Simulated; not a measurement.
**CdS with Pb replacing Cd — gradients around a point defect**

Defect: Pb replacing Cd, neutral cell, 32 atoms; a supercell of CdS (wurtzite type, P6_3mc) built from a structure deposited in the COD, with the ions relaxed around the defect (PBE).

Space group P3m1 (No. 156); a = 8.3000, c = 13.4740 Å, γ = 120.00°.

```
site  Wyckoff  site symmetry       x       y       z
  Pb       1a            3m.  0.0000  0.0000  0.0127
 Cd2       1a            3m.  0.0000  0.0000  0.4905
 Cd3       3d            .m.  0.0036  0.5018  0.9973
 Cd4       3d            .m.  0.9942  0.4971  0.5008
 Cd9       3d            .m.  0.1719  0.8281  0.2554
Cd10       3d            .m.  0.1665  0.8335  0.7411
Cd15       1c            3m.  0.6667  0.3333  0.2451
Cd16       1c            3m.  0.6667  0.3333  0.7544
 S17       1a            3m.  0.0000  0.0000  0.2234
 S18       1a            3m.  0.0000  0.0000  0.6815
 S19       3d            .m.  0.0018  0.5009  0.1858
 S20       3d            .m.  0.9947  0.4974  0.6876
 S25       3d            .m.  0.1699  0.8301  0.4428
 S26       3d            .m.  0.1739  0.8261  0.9284
 S31       1c            3m.  0.6667  0.3333  0.4332
 S32       1c            3m.  0.6667  0.3333  0.9419
```

One atom of each set is listed.

Level of theory: DFT, PBE, plane waves and PAW, scalar-relativistic, 420 eV cutoff, Γ-centred 3×3×2 k-points, Fermi–Dirac smearing 0.01 eV.

V_zz is the principal component of the electric field gradient with the largest magnitude, η = (V_xx − V_yy)/V_zz and C_Q = eQV_zz/h.

Moments used: Q(33S) = -69.40 mb. A dash for C_Q marks nuclei without such a moment.

The last gradient column comes from a run on the pure host: its own cell of 4 atoms at the same lattice, PBE, 9×9×5 k-points, ions relaxed with PBE. Small differences can come from the two k-meshes.

Task: What gradients do the nuclei at and around the defect feel?

Result: The run is not spin-polarised.

| site | atoms alike | distance (Å) | to the next image (Å) | V_zz (10²¹ V/m²) | η | C_Q (MHz) | V_zz (η) in the pure host |
| --- | --- | --- | --- | --- | --- | --- | --- |
| Pb | 1 | 0.00 | 8.30 | -4.27 | 0.00 | – | Cd 0.29 (0.00) |
| S26 | 3 | 2.75 | 6.36 | -2.96 | 0.02 | 4.96 | -0.067 (0.00) |
| S17 | 1 | 2.84 | 8.77 | -6.41 | 0.00 | 10.8 | -0.067 (0.00) |
| Cd9 | 3 | 4.10 | 7.08 | -2.51 | 0.28 | – | 0.29 (0.00) |
| Cd3 | 3 | 4.16 | 4.16 | -1.88 | 0.85 | – | 0.29 (0.00) |
| Cd10 | 3 | 4.37 | 7.32 | 2.36 | 0.07 | – | 0.29 (0.00) |
| S31 | 1 | 7.42 | 7.42 | 0.33 | 0.00 | -0.551 | -0.067 (0.00) |
| Cd4 | 3 | 7.78 | 7.78 | 0.49 | 0.98 | – | 0.29 (0.00) |

The nearest sites are listed, then the nearest (where missing) and the farthest of each element: 8 of 16 sites, with |V_zz| up to 3.00 on the others.

Against the pure host, among the host's own atoms, the gradient tensor moves most on S17 at 2.84 Å, by 6.34 along its most changed direction (V_zz from -0.067 to -6.41); on Cd4, the farthest listed (7.78 Å), it moves by 0.64. On S26, Cd9, Cd3 and Cd4 the largest value lies along another axis than in the host, so the two V_zz can't be compared directly. On S31 the defect's part outweighs the host's, and V_zz turns sign along the same axis.

The impurity has 4 S at 2.75–2.84 Å.

The defect repeats with the cell of 32 atoms, so it feels its images. Cd3, S31 and Cd4 lie about as near to a second image as to the first, so V_zz and η there (zeros too) aren't those beside a lone defect. The relaxation keeps the site symmetry 3m of the start, so the impurity can move only along its axis; a start off the site could end lower. Spin–orbit coupling is left out, which by the program's warning shifts gradients at and beside heavy atoms such as Pb by some per cent, and by up to a factor of two. With a gap of 0.8 eV on this mesh, small gradients can still move by 0.1 × 10²¹ V/m² or more as the k-mesh gets denser. Where η is near 1 the sign of V_zz means little.

Of two timed runs behind this (inputs of 4 to 32 atoms), the shorter needed 51 s of wall time and the longer 5.8 min, on 1 to 4 threads of Arm Neoverse N1 or Arm Neoverse V1. Launch command of the longer: `dft run input.yaml --threads 4 --pin off --max-ram 8192MiB --backend cpu --events-out ev --progress --plain --runs-dir out`. The machines were shared with other jobs. The program was a development build.
